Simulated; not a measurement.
Here is a calculation.

Contents of input.yaml:

```yaml
crystal:
  lattice:
    - [2.83, 0.0, 0.0]
    - [0.0, 2.83, 0.0]
    - [0.0, 0.0, 3.66]
  atoms:
    - { symbol: Pt, position: [0.5, 0.5, 0.5] }
    - { symbol: Mn, position: [0.0, 0.0, 0.0], spin: 4.0 }
kpoints:
  mp_grid: { grid: [9, 9, 7] }
scf:
  occupations: { method: gaussian, width: 0.018 }
hamiltonian:
  xc: pbe
  pseudopotentials: { kind: all_electron, lapw: { basis_error: 0.001 } }
magnetization:
  spin_polarized: true
output:
  forces: true
  stress: true
  eigenvalues: true
```

Potentials or basis: all-electron LAPW, scalar-relativistic.

The run is started by

```sh
$ dft run input.yaml --threads 2 --pin off --max-ram 6144MiB --backend cpu --events-out ev --progress --plain --runs-dir out
```

(1) Estimate the absolute moment.

(2) Estimate the pressure.

## Answers

(1) 4.26 μB per cell.

(2) 4.4 GPa.

Cost: the PBE single point behind this (2 atoms in its input) took 15 s (wall time) on 2 threads of Intel Xeon 6975P-C (Granite Rapids), with a peak memory of 0.65 GiB. The host was shared, and the program was a development build.
